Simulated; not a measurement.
**ZrPt: one input, then a changed one**

The cell comes from COD entry 1523369, which wasn't checked; take it as a given geometry. The listed cell was then made from it by scaling, straining or moving an atom.

First run: DFT, PBE, PAW with the program's default frozen-core files, scalar-relativistic.

Command: `dft run input.yaml --threads 1 --pin off --max-ram 2048MiB --backend cpu --events-out ev --progress --plain --runs-dir out` The run took about 14 s on 1 thread of a shared machine.

```yaml
crystal:
  lattice:
    - [3.31, 0.0, 0.0]
    - [0.0, 3.31, 0.0]
    - [0.0, 0.0, 3.31]
  atoms:
    - { symbol: Zr, position: [0.5, 0.5, 0.5] }
    - { symbol: Pt, position: [0.0087214502, 0.0087214502, 0.0087214502] }
kpoints:
  mp_grid: { grid: [11, 11, 11] }
scf:
  occupations: { method: fermi_dirac, width: 0.08 }
hamiltonian:
  xc: pbe
  pseudopotentials: { kind: paw }
output:
  forces: true
  stress: true
  eigenvalues: true
  efg: { contact_densities: true }
```

Result: converged; pressure 7.55 GPa; largest force 0.208 eV/Å; no gap on the k mesh; 6 SCF iterations.

Spin–orbit coupling is left out, though it moves levels of the heavy atoms by tenths of an eV or more.

The input is then changed:

```diff
@@ -10,5 +10,6 @@
   mp_grid: { grid: [11, 11, 11] }
 scf:
-  occupations: { method: fermi_dirac, width: 0.08 }
+  occupations: { method: cold, width: 0.01 }
+  initial_density: { chi_scale: 0.3 }
 hamiltonian:
   xc: pbe
@@ -19,3 +20,4 @@
   eigenvalues: true
   efg: { contact_densities: true }
+accuracy: high
```

What does the second run give?

It converged; energy at zero smearing +1.0 meV/atom from the first run; pressure 7.52 GPa; largest force 0.208 eV/Å; no gap on the k mesh; 12 SCF iterations.

The results part of its log:

```
SCF 1 converged in 12 iterations: F = -16708.653639 eV  dr2 = 4.46e-13
  greatest PAW one-centre occupation: 1.000 electrons in one spin orbital (limit 2), on the Pt atom at site 1 (counted from 0), in its partial waves of l = 0
SCF converged after 12 iterations
Stability not checked: this state was not tested for a lower state beside it, because cold or Methfessel-Paxton smearing, or corrected tetrahedra, fill the levels in a way that the test cannot read (fill_not_monotonic; see scf.lower_state_search)
Free energy (F): -16708.653639 eV
Harris-Foulkes:  -16708.653639 eV  (|F-HF|=3.64e-12)
Internal energy: -16708.653556 eV  (E = F + TS)
E sigma→0 (E₀):  -16708.653611 eV
Entropy (-TS):   -0.000084 eV (-0.042 meV/atom)
Fermi energy:    19.243938 eV
--- Per-component energies (eV) ---
  E_band       = -252.132229
  E_kinetic    = 974.376470
  E_local      = -2333.781839  (includes V_loc(G=0)·N_el)
  E_nonlocal   = 278.043855
  E_hartree    = 848.126114
  E_xc         = -425.748808
  E_vxc        = -496.770052  (∫ρ·V_xc dr)
  E_paw        = -12408.245008  (= ΣΔE_a)
  E_vpaw       = -370.253121  (= ΣTr[D̂ρ^β])
  E_aug_tail   = 0.000217  (compensation charges beyond the density's cutoff)
  E_ewald      = -3641.424555
  E_smearing   = -0.000084  (= −TS)
  E_closure    = 0.000000  (closes the sum)
  Σ components = -16708.653639   (vs F -16708.653639, Δ=0.00e0)
--- Forces (eV/Å), atoms counted from 1 ---
  atom   1  Zr     0.12009760     0.12009760     0.12009760
  atom   2  Pt    -0.12009756    -0.12009756    -0.12009756
  max |Σ_I F_I| component: 4.24e-8 eV/Å
--- Stress (GPa, compression-positive) ---
        7.515855       0.000542       0.000542
        0.000542       7.515855       0.000542
        0.000542       0.000542       7.515855
  P = ⅓ Tr σ = 7.5159 GPa (75.159 kbar)
--- PAW observables at the nuclei: V_zz in 10²¹ V/m², potentials from the cell's mean, atoms counted from 1 ---
  atom   1  Zr V_zz =    +0.059915   η = 0.0000   by run symmetry: allowed
            electrostatic potential = -5934.598931 V   contact ρ = 490532.235822 e/Å³
  atom   2  Pt V_zz =    +0.130840   η = 0.0000   by run symmetry: allowed
            electrostatic potential = -16122.714588 V   contact ρ = 12084770.600713 e/Å³
--- Band table (eV; the first three rows and the last of 146) ---
  k-point 0: bands = ["-79.5278", "-33.7449", "-33.7424", "-33.7424", "-30.1030", "-7.9572", "-7.9563", "-7.9563", "10.9420", "13.5117", "13.5117", "15.9889", "15.9982", "15.9982", "20.1088", "20.1088", "23.2426", "23.2426", "23.2576"]
  k-point 1: bands = ["-79.5278", "-33.7469", "-33.7434", "-33.7422", "-30.0994", "-7.9923", "-7.9552", "-7.9546", "11.1078", "13.5773", "13.6276", "15.9729", "15.9796", "16.0297", "19.9521", "20.1618", "22.6917", "22.6944", "23.1608"]
  k-point 2: bands = ["-79.5276", "-33.7551", "-33.7431", "-33.7416", "-30.0897", "-8.0869", "-7.9508", "-7.9502", "11.5851", "13.7665", "13.9465", "15.9281", "15.9336", "16.1233", "19.5287", "20.2310", "21.7152", "21.7199", "22.9274"]
  k-point 145: bands = ["-79.5258", "-33.7705", "-33.7682", "-33.7681", "-30.0075", "-8.2780", "-8.2770", "-8.2757", "14.8736", "14.9845", "14.9859", "16.5512", "16.5527", "16.5797", "17.7002", "17.7022", "21.7886", "23.5946", "23.5969"]
```
